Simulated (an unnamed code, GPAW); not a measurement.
This is a calculation of MnRh for the unnamed code.

input.yaml

```yaml
crystal:
  lattice:
    - [3.044, 0.0, 0.0]
    - [0.0, 3.044, 0.0]
    - [0.0, 0.0, 3.044]
  atoms:
    - { symbol: Rh, position: [0.5, 0.5, 0.5], spin: 0.6 }
    - { symbol: Mn, position: [0.0, 0.0, 0.0], spin: 4.0 }
kpoints:
  mp_grid: { grid: [9, 9, 9] }
scf:
  occupations: { method: fermi_dirac, width: 0.05 }
hamiltonian:
  xc: pbesol
  pseudopotentials: { kind: all_electron, lapw: { basis_error: 0.001 } }
magnetization:
  spin_polarized: true
output:
  forces: true
  stress: true
  eigenvalues: true
  populations: true
```

Potentials or basis: all-electron LAPW, scalar-relativistic.

Run with:

```bash
$ dft run input.yaml --threads 2 --pin off --max-ram 6144MiB --backend cpu --events-out ev --progress --plain --runs-dir out
```

Problem. What does the same run look like in GPAW 26.7.0 (ASE script)? Potentials or basis there: PAW data sets generated for this functional, cutoff 600 eV.

Solution. As run (cutoffs and basis follow the program's own potentials, and thresholds, step limits or extra output files can differ):

Contents of run.py:

```python
from ase import Atoms
from ase.dft.bandgap import bandgap
from ase.io import write
from ase.units import Bohr, GPa
from gpaw import GPAW, PW, setup_paths
from gpaw.elf import elf_from_dft_calculation

setup_paths.insert(0, '.')

atoms = Atoms(['Rh', 'Mn'],
              cell=[[3.044, 0.0, 0.0],
                    [0.0, 3.044, 0.0],
                    [0.0, 0.0, 3.044]],
              scaled_positions=[[0.5, 0.5, 0.5],
                                [0.0, 0.0, 0.0]],
              pbc=True)
atoms.set_initial_magnetic_moments([0.6, 4.0])

calc = GPAW(mode=PW(600),
            xc='PBEsol',
            kpts={'size': (9, 9, 9), 'gamma': True},
            occupations={'name': 'fermi-dirac', 'width': 0.05},
            nbands=28,
            convergence={'density': 1e-05, 'energy': 1e-05},
            maxiter=150,
            txt='gpaw.txt')
atoms.calc = calc
energy = atoms.get_potential_energy()
forces = atoms.get_forces()
stress = atoms.get_stress()
calc.write('gs.gpw')
write('result.traj', atoms)
print(f'Energy: {energy:.6f} eV')
print('Forces (eV/A):')
print(forces.round(4))
print('Stress (GPa):', (stress / GPa).round(3))
print('Moments:', calc.get_magnetic_moments().round(3))
print('Fermi level:', round(calc.get_fermi_level(), 4), 'eV')
print(f'Gap: {bandgap(calc)[0]:.4f} eV, direct: {bandgap(calc, direct=True)[0]:.4f} eV')

# fields on the real-space grid
write('density.cube', atoms, data=calc.get_pseudo_density() * Bohr**3)
write('potential.cube', atoms, data=calc.get_electrostatic_potential())
write('spin.cube', atoms, data=(calc.get_pseudo_density(spin=0) - calc.get_pseudo_density(spin=1)) * Bohr**3)
write('elf.cube', atoms, data=elf_from_dft_calculation(calc).data)
```

Potentials or basis: PAW data sets generated in the run's folder for this functional, pw.

Command:

```bash
$ gpaw-setup -f PBEsol Mn Rh
$ OMP_NUM_THREADS=1 python run.py
```

Both were run:

|  | unnamed code | GPAW |
| --- | --- | --- |
| Pressure | -10.2 GPa | -8.6 GPa |
| Net moment | 4.08 μB per cell | 4.07 μB per cell |

Where the unnamed code's input types no cutoff or centring, it takes its own default and a Γ-centred mesh.

The magnetic state is the one that the start led to; the real crystal's order can differ.

The cell lies far from this level's equilibrium.

Pressure is positive in compression.

Wall times with 2 atoms in the input: PBEsol single point in the unnamed code, 7.4 s on 2 threads of Intel Xeon 6975P-C (Granite Rapids). The hosts were shared, and the unnamed code was a development build.
